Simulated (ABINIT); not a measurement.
A run of ABINIT 10.8.3 (patched build) is set up as follows.

The input run.abi:

```
# Pseudopotentials
pp_dirpath "./"
pseudos "Ta.GGA_PBE-JTH.xml, N.GGA_PBE-JTH.xml"

# Structure
acell 5.9097083415 5.9097083415 5.9097083415
rprim
     0.0000000000     0.7071067812     0.7071067812
     0.7071067812     0.0000000000     0.7071067812
     0.7071067812     0.7071067812     0.0000000000
ntypat 2
znucl 73 7
natom 2
typat 1 2
xred
     0.5000000000     0.5000000000     0.5000000000
     0.0000000000     0.0000000000     0.0000000000
chkprim 0
chksymtnons 0
tolsym 1.0e-6

# Plane-wave basis
ecut 26.0
pawecutdg 48.0
pawxcdev 0

# k points
kptopt 1
ngkpt 10 10 10
nshiftk 1
shiftk 0.0 0.0 0.0

# Exchange and correlation
ixc 11

# Bands and occupations
nband 13
occopt 3
tsmear 0.00183747

# SCF cycle
nstep 100
tolvrs 1.0e-9

# Output
iomode 3
prtwf 0
prtden 0
prteig 0
prtebands 0
enunit 1

# Relaxation
ionmov 2
ntime 60
tolmxf 0.0005
optcell 2
dilatmx 1.08
ecutsm 0.5
strtarget 3*-1.699465e-04 3*0.0
```

Potentials or basis: JTH PAW PBE v2.0.

Launch:

```console
$ abinit run.abi > log 2>&1
```

Task: What does it give for the band gap on the k mesh?

Result: None (metal or under the smearing width).

Task: Predict the relaxed cell.

Result: a = 3.108 Å, b = 3.108 Å, c = 3.108 Å, α = 60.00°, β = 60.00°, γ = 60.00°.

Task: What does it give for the relaxed volume?

Result: 10.61 Å³/atom.

Task: Estimate the space group after relaxing (to 0.05 Å).

Result: Fm-3m (No. 225).

Final structure:
```xyz
2
Lattice="0.0000 2.1975 2.1975 2.1975 0.0000 2.1975 2.1975 2.1975 0.0000" Properties=species:S:1:pos:R:3 pbc="T T T"
Ta    2.1975    2.1975    2.1975
N     0.0000    0.0000    0.0000
```

The run has no spin-orbit coupling, so splittings on Ta are missing.

Run time: the PBE cell relaxation behind this (2 atoms in its input) needed 70 s of wall time on one thread of Arm Neoverse V2. The host was shared with other jobs.
